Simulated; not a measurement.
Runs of the program on HgSe. Symmetry: Fm-3m, No. 225, cubic system. The conventional cell has a = 5.809 Å, b = 5.809 Å, c = 5.809 Å, α = 90.00°, β = 90.00°, γ = 90.00°. Around Hg (site symmetry m-3m) lie 6 Se at 2.90 Å. Se (site symmetry m-3m) is surrounded by 6 Hg at 2.90 Å. Measurements of this composition are mostly on another form, of space group No. 216.

```tsv
task	level	spin	cell	k mesh	cutoff (eV)	points for each segment of the path	gap on the mesh (eV)	pressure (GPa)	relaxed volume (Å³/atom)
band structure	BLYP	off	as given	8 × 8 × 8	420	14	none	4.4	-
relaxation of cell and atoms	revPBE	off	relaxed	8 × 8 × 8	420	-	none	0.0	(b)
band structure	r2SCAN	SOC, no magnetisation	as given	6 × 6 × 6	500	14	none	(a)	-
band structure	r2SCAN	off	as given	8 × 8 × 8	500	14	none	-2.2	-
relaxation of cell and atoms	BLYP	off	relaxed	8 × 8 × 8	420	-	none	0.0	26.60
relaxation of cell and atoms	PBEsol+D3(BJ)	off	relaxed	8 × 8 × 8	420	-	none	0.0	21.97
```

Alike in all rows: potentials or basis built-in PAW; smearing fermi-dirac 0.05 eV.

Question: Estimate the missing entries.

Answer: (a) -2.7; (b) 25.08.

Caveats: the PAW data sets come from PBE, with cores solved anew for the run's functional, which leaves a small shift of forces and pressure; the plane-wave basis is chosen anew once the cell has moved, so the energies of steps on either side of that aren't comparable (some runs); spin-orbit coupling is left out, which moves the levels of the heavy elements (some runs); pairwise dispersion overbinds metals, which lowers pressure and volume (some runs).

A k mesh can miss the band edges, and rows without SOC leave out spin-orbit coupling on Hg, Se.

A gap of «none» marks a metal or a gap under the smearing width.

Runs at the PBE level aren't shown here.

Wall times with 2 atoms in the input: BLYP band structure, 3.2 s; revPBE cell relaxation, 5 s; BLYP cell relaxation, 6.3 s; PBEsol+D3(BJ) cell relaxation, 6.7 s; r2SCAN band structure, 9.1 s; r2SCAN band structure with spin-orbit coupling, 64 s. They ran on 2 threads of Arm Neoverse V1. Launch command: `dft run input.yaml --threads 2 --pin off --max-ram 5632MiB --backend cpu --events-out ev --progress --plain --runs-dir out`. Each time covers all that its run computed. The hosts were shared, and the program was a development build.
